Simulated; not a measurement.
**Density of states of BaSi2**

Space group P-3m1 (No. 164). a = 4.047 Å, b = 4.047 Å, c = 5.330 Å, α = 90.00°, β = 90.00°, γ = 120.00°
```tsv
atom	site	symmetry	x	y	z
Ba	1a	-3m.	0.0000	0.0000	0.0000
Si	2d	3m.	0.3333	0.6667	0.4320
```

The runs use the primitive cell with vectors (4.047, 0.000, 0.000), (-2.023, 3.505, 0.000), (0.000, 0.000, 5.330) Å, to which the k mesh refers.

The geometry is COD entry 1527353, unchecked; take it as a test cell.

No spin–orbit coupling, which matters for the heavy atoms here.

All numbers below come from DFT, LDA, all-electron LAPW, scalar-relativistic.

Numerical set-up: a Γ-centred 12×12×8 k mesh, Fermi–Dirac smearing of 0.08 eV, basis error target 1 meV/atom, no spin polarisation.

States per eV and cell, averaged over 0.6 eV, from -10.0 to 1.8 eV, with energies (bin centres) from the Fermi level; empty bins are left out. 

| E (eV) | total |
| --- | --- |
| -9.8 | 0.87 |
| -9.2 | 1.16 |
| -8.6 | 0.87 |
| -8.0 | 0.14 |
| -7.4 | 0.58 |
| -6.8 | 0.86 |
| -6.2 | 0.53 |
| -5.6 | 0.41 |
| -5.0 | 0.34 |
| -4.4 | 0.63 |
| -3.8 | 0.93 |
| -3.2 | 1.82 |
| -2.6 | 2.63 |
| -2.0 | 1.22 |
| -1.4 | 1.18 |
| -0.8 | 1.35 |
| -0.2 | 0.98 |
| 0.4 | 0.80 |
| 1.0 | 1.60 |
| 1.6 | 2.20 |

The run behind this (3 atoms in its input) took 29 s on one thread of Intel Xeon 6975P-C (Granite Rapids), with a peak memory of 0.65 GiB. Launch command: `dft run input.yaml --threads 1 --pin off --max-ram 4096MiB --backend cpu --events-out ev --progress --plain --runs-dir out`. The host was shared, and the program was a development build.
